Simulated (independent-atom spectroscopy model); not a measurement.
## Data sheet for TiS₃ from an independent-atom model

Density 3.302 g/cm³ (from a cell in the Crystallography Open Database); formula mass 144 g/mol; mass fractions Ti 33.2 %, S 66.8 %.

**Electron backscattering and penetration.** Monte Carlo simulation with 6000 electron tracks, free-atom Dirac elastic cross sections and the Joy-Luo stopping power; no straggling, secondaries or channelling.

Beam tilt 0° from the normal.

| beam (keV) | backscatter coefficient | mean exit energy / beam energy | depth holding 99 % of tracks (nm) | median deposition depth (nm) | radius holding 90 % of exits (nm) |
| --- | --- | --- | --- | --- | --- |
| 5 | 0.21 | 0.65 | 260 | 89 | 150 |
| 15 | 0.21 | 0.63 | 1600 | 560 | 960 |
| 20 | 0.20 | 0.63 | 2600 | 920 | 1600 |

**Microprobe k-ratios.** Simulated microprobe data: single-scattering Monte Carlo (8000 tracks, Dirac elastic cross sections, Joy-Luo stopping), k-ratios against notional pure-element standards, absorption on the way out, no fluorescence or Coster-Kronig feeding. H to Be give no line.

Beam 10 keV at normal incidence, take-off angle 40°.

```
 line  mass share (%)  k-ratio  k / mass fraction  escaping fraction  mean depth (nm)
Ti Kα            33.2    0.299               0.90               0.97              190
 S Kα            66.8    0.683               1.02               0.95              240
```

Of two timed runs behind this (inputs of 8 atoms), the shorter took 0.48 s of wall time and the longer 1.6 s, on one thread of Intel Xeon at 2.6 GHz (Ice Lake). The hosts were shared, so the times are rough.
